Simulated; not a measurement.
## ZrAu₂: enthalpy against pressure

ZrAu₂, I4/mmm, a = 3.542 Å, c = 8.733 Å. The structure is a Materials Project entry; whether it is the stable form wasn't checked. The program: PBEsol, PAW, 420 eV, Γ-centred 16×16×16 mesh on 3 atoms, Gaussian smearing 0.10 eV; no spin polarisation. Cell and atoms are relaxed at each pressure, and no other structure is tried, so the rows at high pressure may lie past a change of phase. y is the enthalpy over the state at zero pressure; there V0 = 18.258 Å³/atom. The pressures are the targets, met within 0.04 GPa.

| P (GPa) | y (eV/atom) |
| --- | --- |
| -1.0 | -0.1143 |
| 0.0 | 0.0000 |
| 1.0 | 0.1136 |
| 4.0 | 0.4505 |
| 12.0 | 1.3239 |
| 25.0 | ? |
| 50.0 | 5.1254 |
| 90.0 | 8.7321 |

Fit y = c1 P + c2 P² + c3 P³ to the other rows, say what c1 and c2 mean, and predict the missing value.

Least squares on the rows shown. y = 0.11340 P − 0.00026270 P² + 8.9722×10⁻⁷ P³. Since dH/dP = V, c1 is V0: 0.11340 eV/GPa × 160.2 = 18.167 Å³ against 18.258; c2 = −V0/(2B0) gives B0 = 216 GPa, where a Birch–Murnaghan fit to the volumes of the same runs (not shown) gives 166 GPa: a cubic over this range folds the higher terms into c2. At P = 25.0 the fit asked for gives 2.6848 eV/atom. The run gave 2.6799 eV/atom, so the fit is 0.0049 eV/atom too high, 0.055 % of the span of the series, against an rms of 0.0006 eV/atom on the fitted rows. With a term in P⁴ added, a fit to the same known rows predicts 2.6784 eV/atom, so most of the miss is curvature that the known rows already hold.

The mesh isn't the same in all rows (16×16×16, 18×18×18). Spin–orbit coupling is left out, which can shift energies with elements as heavy as these.

Cost: 8 of the runs behind this (inputs of 3 atoms) took 39 to 73 s of wall time each (median 49 s), on one thread (processor not recorded). Among them: PBEsol cell relaxation, 65 s. Launch command: `dft run input.yaml --threads 1 --pin off --max-ram 1331MiB --backend cpu --events-out ev --progress --plain --runs-dir out`. The program was a development build.
